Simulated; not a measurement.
This run on SiTe2 needs a look.

File input.yaml:

```yaml
crystal:
  lattice:
    - [3.8004703723, 0.0, 0.0]
    - [-1.9002351861, 3.2913038887, 0.0]
    - [0.0, 0.0, 7.0790864]
  atoms:
    - { symbol: Te, position: [0.6666666667, 0.3333333333, 0.2265916] }
    - { symbol: Te, position: [0.3333333333, 0.6666666667, 0.7734084] }
    - { symbol: Si, position: [0.0, 0.0, 0.0] }
hamiltonian:
  xc: pbesol
  pseudopotentials: { kind: paw }
  hubbard: { sites: [{ species: Si, l: f, u_eff: 4.0 }] }
kpoints:
  mp_grid: { grid: [8, 8, 4] }
scf:
  occupations: { method: fermi_dirac, width: 0.05 }
  max_iter: 100
output:
  forces: true
  stress: true
  eigenvalues: true
relax:
  f_tol: 0.01
  max_steps: 40
  cell: { stress_tol: 0.05 }
```

Potentials or basis: built-in PAW.

Command:

```sh
$ dft run input.yaml --threads 2 --pin off --max-ram 5632MiB --backend cpu --events-out ev --progress --plain --runs-dir out
```

Output:

```text
Error: inconsistent input (hamiltonian.hubbard.sites[].l, hamiltonian.hubbard.sites[].shell): the file of Si doesn't list 4f, and it can't be added: PBE doesn't bind the shell 4f of the free atom, whose level lies at +1.08 eV. Type an atom or ion with it (hamiltonian.pseudopotentials.projection_atoms), take another file or name another shell
```

Task: Diagnose the run.

Result: The program refused the input. The input holds a flaw that was put in on purpose: a U on a shell that isn't there (hamiltonian.hubbard = {"sites": [{"species": "Si", "l": "f", "u_eff": 4.0}]}).

A sound run on the same cell differs in these lines of the main input:
```diff
@@ -13 +12,0 @@
-  hubbard: { sites: [{ species: Si, l: f, u_eff: 4.0 }] }
@@ -18 +16,0 @@
-  max_iter: 100
```
